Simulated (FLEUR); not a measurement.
# Pd (Fm-3m) in FLEUR: further runs, part 2 of 2

FLEUR MaX-R8.1 (patched build s14). Earlier steps stand in the parts before.

## (3) Equation of state, RPBE, 13.87 Å³/atom (volume scaled by 0.94)

File inp.xml:

```xml
<?xml version="1.0" encoding="UTF-8" standalone="no"?>
<fleurInput fleurInputVersion="0.39">
   <comment>
      Pd                                                                                                  
   </comment>
   <calculationSetup>
      <cutoffs Kmax="3.8" Gmax="11.8" GmaxXC="11.8" numbands="0"/>
      <scfLoop itmax="60" minDistance="0.00001" maxIterBroyd="15" imix="Anderson" alpha="0.05" precondParam="0.0" spinf="2.0"/>
      <coreElectrons ctail="T" frcor="F" kcrel="0" coretail_lmax="0"/>
      <xcFunctional name="Rpbe" relativisticCorrections="F"/>
      <magnetism jspins="1"/>
      <soc l_soc="F" theta="0.0" phi="0.0" spav="F"/>
      <expertModes spex="0" secvar="F"/>
      <geometryOptimization l_f="F" forcealpha="1.0" forcemix="BFGS" epsdisp="0.00001" epsforce="0.00001"/>
      <ldaU l_linMix="F" mixParam="0.05" spinf="1.0"/>
   </calculationSetup>
   <cell>
      <bzIntegration valenceElectrons="18.0" mode="hist" fermiSmearingEnergy="0.00183747">
         <kPointListSelection listName="default-1"/>
         <!-- k-points included here -->
         <xi:include xmlns:xi="http://www.w3.org/2001/XInclude" href="kpts.xml"> </xi:include>
      </bzIntegration>
      <!-- symmetry operations included here -->
      <xi:include xmlns:xi="http://www.w3.org/2001/XInclude" href="sym.xml"> </xi:include>
      <bulkLattice scale="0.9795861087">
         <bravaisMatrix>
            <row-1>    0.0000000000000000     3.6783519015338997     3.6783519015338997</row-1>
            <row-2>    3.6783519015338997     0.0000000000000000     3.6783519015338997</row-2>
            <row-3>    3.6783519015338997     3.6783519015338997     0.0000000000000000</row-3>
         </bravaisMatrix>
      </bulkLattice>
   </cell>
   <atomSpecies>
      <species name="Palladium (Pd)" element="Pd" atomicNumber="46">
         <mtSphere radius="2.36" gridPoints="797" logIncrement="0.016"/>
         <atomicCutoffs lmax="10" lnonsphr="8"/>
         <electronConfig flipSpins="F">
            <coreConfig>(1s1/2) (2s1/2) (2p1/2) (2p3/2) (3s1/2) (3p1/2) (3p3/2) (3d3/2) (3d5/2)</coreConfig>
            <valenceConfig>(4s1/2) (4p1/2) (4p3/2) (5s1/2) (4d3/2) (4d5/2)</valenceConfig>
            <stateOccupation state="(5s1/2)" spinUp="0.500000" spinDown="0.500000"/>
            <stateOccupation state="(4d3/2)" spinUp="1.800000" spinDown="1.800000"/>
            <stateOccupation state="(4d5/2)" spinUp="2.700000" spinDown="2.700000"/>
         </electronConfig>
         <energyParameters s="5" p="5" d="4" f="4"/>
         <lo type="SCLO" l="0" n="4" eDeriv="0"/>
         <lo type="SCLO" l="1" n="4" eDeriv="0"/>
         <lo type="SCLO" l="1" n="4" eDeriv="1"/>
         <lo type="SCLO" l="2" n="4" eDeriv="2"/>
         <lo type="SCLO" l="3" n="4" eDeriv="2"/>
      </species>
   </atomSpecies>
   <atomGroups>
      <atomGroup species="Palladium (Pd)">
         <relPos label="                   1">.0000000000 .0000000000 .0000000000</relPos>
         <force calculate="T" relaxXYZ="TTT"/>
      </atomGroup>
   </atomGroups>
   <output dos="F" band="F" slice="F">
      <checks vchk="F" cdinf="F"/>
      <bandDOS minEnergy="-.5*Htr" maxEnergy="0.5*Htr" sigma="0.015" storeEVData="T"/>
      <vacuumDOS vacdos="F" integ="F" star="F" nstars="0" locx1="0.0" locy1="0.0" locx2="0.0" locy2="0.0" nstm="0" tworkf="0.0"/>
      <unfoldingBand unfoldBand="F" supercellX="1" supercellY="1" supercellZ="1"/>
      <plotting iplot="0" polar="F">
         <plot TwoD="T" vec1="  1.0  0.0  0.0" vec2="  0.0  1.0  0.0" vec3="  0.0  0.0  1.0" zero="  0.0  0.0  0.0" file="plot"/>
      </plotting>
      <chargeDensitySlicing numkpt="0" minEigenval="0.0" maxEigenval="0.0" nnne="0" pallst="F"/>
      <specialOutput eonly="F"/>
      <magneticCircularDichroism mcd="F" energyLo="-10.0" energyUp="0.0"/>
   </output>
  <!-- We include the file relax.xml here to enable relaxations (see documentation) -->
  <xi:include xmlns:xi="http://www.w3.org/2001/XInclude" href="relax.xml"> <xi:fallback/> </xi:include>
</fleurInput>
```

Potentials or basis: all-electron, FLAPW.

Launch:

```console
> inpgen -f crystal.txt -profile fastHighL
> # inp.xml edited to the form shown
> fleur
```

Log:

```text
Welcome to FLEUR        (www.flapw.de)
      MaX-Release 8.1          (www.max-centre.eu)

 ========== k-point set info ==========
 Selected k-point list: default-1
 k-point list type: mesh
 12 x 12 x 12
 Number of k points: 72

 ------------Calculation Setup---------------------------
 Number of OMP-threads    :            1
 Number of basis functions:          127
 Approximate size of matrices (H+S) per k-point:         0.000 GB
 --------------------------------------------------------
 Iteration:     1   Distance:      13.86043386 me/bohr^3
 Iteration:     2   Distance:      12.15088122 me/bohr^3
 Iteration:     3   Distance:       4.82659293 me/bohr^3
 Iteration:     4   Distance:       1.69058645 me/bohr^3
 Iteration:     5   Distance:       1.46808984 me/bohr^3
 Iteration:     6   Distance:       0.75494614 me/bohr^3
 Iteration:     7   Distance:       0.07979354 me/bohr^3
 Iteration:     8   Distance:       0.02450730 me/bohr^3
 Iteration:     9   Distance:       0.01245081 me/bohr^3
 Iteration:    10   Distance:       0.00110957 me/bohr^3
 Iteration:    11   Distance:       0.00108042 me/bohr^3
 Iteration:    12   Distance:       0.00010973 me/bohr^3
 Iteration:    13   Distance:       0.00000539 me/bohr^3

 ********************************************************************
 Run finished successfully
 Stop message:
   all done
 ********************************************************************
```

out.xml (last iteration):

```text
<iteration numberForCurrentRun="   13" overallNumber="   13">
         <energyParameters units="Htr">
            <atomicEP atomType="1" spin="1" branch="5s" branchLowest="-2.63" branchHighest="2.15" value="0.3249773434"/>
            <atomicEP atomType="1" spin="1" branch="5p" branchLowest="-1.35" branchHighest="2.88" value="0.4561940215"/>
            <atomicEP atomType="1" spin="1" branch="4d" branchLowest="-11.45" branchHighest="0.58" value="0.3549198677"/>
            <atomicEP atomType="1" spin="1" branch="4f" branchLowest="-9.99" branchHighest="2.58" value="0.7509334508"/>
            <loAtomicEP atomType="1" spin="1" branch="4s" branchLowest="-22.87" branchHighest="-2.63" value="-2.6468408529"/>
            <loAtomicEP atomType="1" spin="1" branch="4p" branchLowest="-18.45" branchHighest="-1.35" value="-1.3910598249"/>
            <loAtomicEP atomType="1" spin="1" branch="4p" branchLowest="-18.45" branchHighest="-1.35" value="-1.3910598249"/>
            <loAtomicEP atomType="1" spin="1" branch="4d" branchLowest="-11.45" branchHighest="0.58" value="0.3488339314"/>
            <loAtomicEP atomType="1" spin="1" branch="4f" branchLowest="-9.99" branchHighest="2.58" value="0.7509317418"/>
         </energyParameters>
         <eigenvalues>
[... 50 lines left out ...]
            </sumOfEigenvalues>
            <densityCoulombPotentialIntegral value="-8093.5589546682"/>
            <densityEffectivePotentialIntegral value="-8280.7022477358"/>
            <chargeDenXCDenIntegral value="-144.5512496055"/>
            <FockExchangeEnergyValence value="0.0000000000"/>
            <FockExchangeEnergyCore value="0.0000000000"/>
            <atomTypeDependentContributions atomType="1">
               <electronNucleiInteractionDifferentMTs value="6104.9439741081"/>
               <MadelungTerm value="-23.7286258622"/>
            </atomTypeDependentContributions>
            <tkbTimesEntropy value="0.0006623520"/>
            <freeEnergy value="-5047.3275822283"/>
            <extrapolationTo0K value="-5047.3272510524"/>
         </totalEnergy>
         <densityConvergence units="me/bohr^3">
            <chargeDensity spin="1" distance="0.0000053888"/>
         </densityConvergence>
      </iteration>
```

Run time: 7.1 s. Hardware: 1 thread of INTEL XEON PLATINUM 8581C at 2.10GHz (Emerald Rapids), shared host; peak memory 0.09 GiB.

What came out:

- Free energy: -137344.7804 eV
- Band gap on the k mesh: none (metal or under the smearing width)
- Valence electrons inside the program's atomic spheres: Pd 16.54 (radii Pd 2.36 bohr)

Caveat: the plane-wave cutoff is short for the semicore states, which can make moduli rough.

## (4) Equation of state, RPBE, 14.16 Å³/atom (volume scaled by 0.96)

inp.xml: that of step 3 with these lines changed.

```diff
@@ -24,3 +24,3 @@
       <xi:include xmlns:xi="http://www.w3.org/2001/XInclude" href="sym.xml"> </xi:include>
-      <bulkLattice scale="0.9795861087">
+      <bulkLattice scale="0.9864848297">
          <bravaisMatrix>
```

Launch:

```console
> inpgen -f crystal.txt -profile fastHighL
> # inp.xml edited to the form shown
> fleur
```

It took 6.8 s on 1 thread of INTEL XEON PLATINUM 8581C at 2.10GHz (Emerald Rapids), shared host; peak memory 0.09 GiB.

Results (log left out):

```yaml
Free_energy: -137344.8245 eV
Band_gap_on_the_k_mesh: none (metal or under the smearing width)
Valence_electrons_inside_the_program's_atomic_spheres: Pd 16.51 (radii Pd 2.36 bohr)
```

Caveat: the plane-wave cutoff is short for the semicore states, which can make moduli rough.

## (5) Equation of state, RPBE, 14.75 Å³/atom

inp.xml: that of step 4 with these lines changed.

```diff
@@ -24,3 +24,3 @@
       <xi:include xmlns:xi="http://www.w3.org/2001/XInclude" href="sym.xml"> </xi:include>
-      <bulkLattice scale="0.9864848297">
+      <bulkLattice scale="1.0000000000">
          <bravaisMatrix>
```

Launch:

```console
> inpgen -f crystal.txt -profile fastHighL
> # inp.xml edited to the form shown
> fleur
```

It took 7.8 s on 1 thread of INTEL XEON PLATINUM 8581C at 2.10GHz (Emerald Rapids), shared host; peak memory 0.09 GiB.

It converged, with:

| Property | Result |
| --- | --- |
| Free energy | -137344.8818 eV |
| Band gap on the k mesh | none (metal or under the smearing width) |
| Valence electrons inside the program's atomic spheres | Pd 16.46 (radii Pd 2.36 bohr) |

Caveat: the plane-wave cutoff is short for the semicore states, which can make moduli rough.

## (6) Equation of state, RPBE, 15.34 Å³/atom (volume scaled by 1.04)

inp.xml: that of step 5 with these lines changed.

```diff
@@ -24,3 +24,3 @@
       <xi:include xmlns:xi="http://www.w3.org/2001/XInclude" href="sym.xml"> </xi:include>
-      <bulkLattice scale="1.0000000000">
+      <bulkLattice scale="1.0131594038">
          <bravaisMatrix>
```

Potentials or basis: all-electron, FLAPW.

Launch:

```console
> inpgen -f crystal.txt -profile fastHighL
> # inp.xml edited to the form shown
> fleur
```

Wall time 7.9 s (1 thread of INTEL XEON PLATINUM 8581C at 2.10GHz (Emerald Rapids), shared host); peak memory 0.09 GiB.

The run converged. Its results:

```yaml
Free_energy: -137344.9091 eV
Band_gap_on_the_k_mesh: none (metal or under the smearing width)
Valence_electrons_inside_the_program's_atomic_spheres: Pd 16.42 (radii Pd 2.36 bohr)
```

Caveat: the plane-wave cutoff is short for the semicore states, which can make moduli rough.

## (7) Equation of state, RPBE, 15.64 Å³/atom (volume scaled by 1.06)

inp.xml: that of step 6 with these lines changed.

```diff
@@ -24,3 +24,3 @@
       <xi:include xmlns:xi="http://www.w3.org/2001/XInclude" href="sym.xml"> </xi:include>
-      <bulkLattice scale="1.0131594038">
+      <bulkLattice scale="1.0196128224">
          <bravaisMatrix>
```

Launch:

```console
> inpgen -f crystal.txt -profile fastHighL
> # inp.xml edited to the form shown
> fleur
```

Wall time 8 s (1 thread of INTEL XEON PLATINUM 8581C at 2.10GHz (Emerald Rapids), shared host); peak memory 0.09 GiB.

The run converged. Its results:

```
Free energy                                           : -137344.9132 eV
Band gap on the k mesh                                : none (metal or under the smearing width)
Valence electrons inside the program's atomic spheres : Pd 16.40 (radii Pd 2.36 bohr)
```

Caveat: the plane-wave cutoff is short for the semicore states, which can make moduli rough.

## (8) Equation of state, RPBE

This step only gathers the single runs of the series.

Results:

* Equilibrium volume: 15.76 Å³/atom (rough: see the caveat)
* Bulk modulus: 129 GPa (rough)

Energy against volume, from the lowest point:
```tsv
volume (Å³/atom)	energy (meV/atom)
13.865	132.81
14.160	88.71
14.750	31.41
15.340	4.10
15.635	0.00
```

Caveat: the fit is doubtful: noisy points or a state that changes with volume; the minimum lies near or beyond the end of the volumes run; the plane-wave cutoff is short for the semicore states, which can make moduli rough.

## (9) Band structure, RPBE, spin-orbit coupling, no magnetisation

inp.xml: that of step 7 with these lines changed.

```diff
@@ -6,3 +6,3 @@
    <calculationSetup>
-      <cutoffs Kmax="3.8" Gmax="11.8" GmaxXC="11.8" numbands="0"/>
+      <cutoffs Kmax="3.8" Gmax="11.8" GmaxXC="11.8" numbands="all"/>
       <scfLoop itmax="60" minDistance="0.00001" maxIterBroyd="15" imix="Anderson" alpha="0.05" precondParam="0.0" spinf="2.0"/>
@@ -11,3 +11,3 @@
       <magnetism jspins="1"/>
-      <soc l_soc="F" theta="0.0" phi="0.0" spav="F"/>
+      <soc l_soc="T" theta="0.0" phi="0.0" spav="F"/>
       <expertModes spex="0" secvar="F"/>
@@ -24,3 +24,3 @@
       <xi:include xmlns:xi="http://www.w3.org/2001/XInclude" href="sym.xml"> </xi:include>
-      <bulkLattice scale="1.0196128224">
+      <bulkLattice scale="1.0">
          <bravaisMatrix>
@@ -34,3 +34,3 @@
       <species name="Palladium (Pd)" element="Pd" atomicNumber="46">
-         <mtSphere radius="2.36" gridPoints="797" logIncrement="0.016"/>
+         <mtSphere radius="2.41" gridPoints="797" logIncrement="0.016"/>
          <atomicCutoffs lmax="10" lnonsphr="8"/>
```

File crystal.txt:

```
Pd
&input cartesian=F /
0.0000000000  1.9465000000  1.9465000000
1.9465000000  0.0000000000  1.9465000000
1.9465000000  1.9465000000  0.0000000000
1.8897261246
1.0 1.0 1.0

1
46 0.0000000000  0.0000000000  0.0000000000

&soc 0.0 0.0 /
&kpt div1=9 div2=9 div3=9 gamma=T /
```

File inp.xml (bands):

```
<?xml version="1.0" encoding="UTF-8" standalone="no"?>
<fleurInput fleurInputVersion="0.39">
   <comment>
      Pd                                                                                                  
   </comment>
   <calculationSetup>
      <cutoffs Kmax="3.8" Gmax="11.8" GmaxXC="11.8" numbands="all"/>
      <scfLoop itmax="60" minDistance="0.00001" maxIterBroyd="15" imix="Anderson" alpha="0.05" precondParam="0.0" spinf="2.0"/>
      <coreElectrons ctail="T" frcor="F" kcrel="0" coretail_lmax="0"/>
      <xcFunctional name="Rpbe" relativisticCorrections="F"/>
      <magnetism jspins="1"/>
      <soc l_soc="T" theta="0.0" phi="0.0" spav="F"/>
      <expertModes spex="0" secvar="F"/>
      <geometryOptimization l_f="F" forcealpha="1.0" forcemix="BFGS" epsdisp="0.00001" epsforce="0.00001"/>
      <ldaU l_linMix="F" mixParam="0.05" spinf="1.0"/>
   </calculationSetup>
   <cell>
      <bzIntegration valenceElectrons="18.0" mode="hist" fermiSmearingEnergy="0.00183747">
         <kPointListSelection listName="path-1"/>
         <!-- k-points included here -->
         <xi:include xmlns:xi="http://www.w3.org/2001/XInclude" href="kpts.xml"> </xi:include>
      </bzIntegration>
      <!-- symmetry operations included here -->
      <xi:include xmlns:xi="http://www.w3.org/2001/XInclude" href="sym.xml"> </xi:include>
      <bulkLattice scale="1.0">
         <bravaisMatrix>
            <row-1>    0.0000000000000000     3.6783519015338997     3.6783519015338997</row-1>
            <row-2>    3.6783519015338997     0.0000000000000000     3.6783519015338997</row-2>
            <row-3>    3.6783519015338997     3.6783519015338997     0.0000000000000000</row-3>
         </bravaisMatrix>
      </bulkLattice>
   </cell>
   <atomSpecies>
      <species name="Palladium (Pd)" element="Pd" atomicNumber="46">
         <mtSphere radius="2.41" gridPoints="797" logIncrement="0.016"/>
         <atomicCutoffs lmax="10" lnonsphr="8"/>
         <electronConfig flipSpins="F">
            <coreConfig>(1s1/2) (2s1/2) (2p1/2) (2p3/2) (3s1/2) (3p1/2) (3p3/2) (3d3/2) (3d5/2)</coreConfig>
            <valenceConfig>(4s1/2) (4p1/2) (4p3/2) (5s1/2) (4d3/2) (4d5/2)</valenceConfig>
            <stateOccupation state="(5s1/2)" spinUp="0.500000" spinDown="0.500000"/>
            <stateOccupation state="(4d3/2)" spinUp="1.800000" spinDown="1.800000"/>
            <stateOccupation state="(4d5/2)" spinUp="2.700000" spinDown="2.700000"/>
         </electronConfig>
         <energyParameters s="5" p="5" d="4" f="4"/>
         <lo type="SCLO" l="0" n="4" eDeriv="0"/>
         <lo type="SCLO" l="1" n="4" eDeriv="0"/>
         <lo type="SCLO" l="1" n="4" eDeriv="1"/>
         <lo type="SCLO" l="2" n="4" eDeriv="2"/>
         <lo type="SCLO" l="3" n="4" eDeriv="2"/>
      </species>
   </atomSpecies>
   <atomGroups>
      <atomGroup species="Palladium (Pd)">
         <relPos label="                   1">.0000000000 .0000000000 .0000000000</relPos>
         <force calculate="T" relaxXYZ="TTT"/>
      </atomGroup>
   </atomGroups>
   <output dos="F" band="T" slice="F">
      <checks vchk="F" cdinf="F"/>
      <bandDOS minEnergy="-.5*Htr" maxEnergy="0.5*Htr" sigma="0.015" storeEVData="T"/>
      <vacuumDOS vacdos="F" integ="F" star="F" nstars="0" locx1="0.0" locy1="0.0" locx2="0.0" locy2="0.0" nstm="0" tworkf="0.0"/>
      <unfoldingBand unfoldBand="F" supercellX="1" supercellY="1" supercellZ="1"/>
      <plotting iplot="0" polar="F">
         <plot TwoD="T" vec1="  1.0  0.0  0.0" vec2="  0.0  1.0  0.0" vec3="  0.0  0.0  1.0" zero="  0.0  0.0  0.0" file="plot"/>
      </plotting>
      <chargeDensitySlicing numkpt="0" minEigenval="0.0" maxEigenval="0.0" nnne="0" pallst="F"/>
      <specialOutput eonly="F"/>
      <magneticCircularDichroism mcd="F" energyLo="-10.0" energyUp="0.0"/>
   </output>
  <!-- We include the file relax.xml here to enable relaxations (see documentation) -->
  <xi:include xmlns:xi="http://www.w3.org/2001/XInclude" href="relax.xml"> <xi:fallback/> </xi:include>
</fleurInput>
```

Potentials or basis: all-electron, FLAPW.

Launch:

```console
> inpgen -f crystal.txt -profile fastHighL
> # inp.xml edited to the form shown
> fleur
> fleur   # second run, on inp.xml (bands)
```

Wall time 41 s (1 thread of INTEL XEON PLATINUM 8581C at 2.10GHz (Emerald Rapids), shared host); peak memory 0.09 GiB.

It converged, with:

* Free energy: -137345.1288 eV
* Band gap along the path: none (metal or under the smearing width)
* Valence electrons inside the program's atomic spheres: Pd 16.62 (radii Pd 2.41 bohr)

Levels at the corners of the path, in eV from the Fermi level:
```csv
point,band 16,band 17,band 18,band 19,band 20,band 21
Γ,-2.63,-1.19,-1.19,-1.19,-1.19,17.03
X,0.18,0.47,0.47,3.39,3.39,10.84
W,-1.30,0.31,0.31,8.78,8.78,9.12
K,-0.95,-0.13,-0.13,7.14,7.14,8.18
Γ,-2.63,-1.19,-1.19,-1.19,-1.19,17.03
L,-0.11,0.09,0.09,1.06,1.06,7.40
U,-0.95,-0.13,-0.13,7.14,7.14,8.18
W,-1.30,0.31,0.31,8.78,8.78,9.12
L,-0.11,0.09,0.09,1.06,1.06,7.40
K,-0.95,-0.13,-0.13,7.14,7.14,8.18
U,-0.95,-0.13,-0.13,7.14,7.14,8.18
X,0.18,0.47,0.47,3.39,3.39,10.84
```

Core levels (eV from the Fermi level):
```csv
atom,levels
1 Pd,"1s1/2 -24152.7, 2s1/2 -3524.2, 2p1/2 -3267.6, 2p3/2 -3108.3, 3s1/2 -634.5, 3p1/2 -533.4, 3p3/2 -505.6, 3d3/2 -327.0, 3d5/2 -321.5"
```
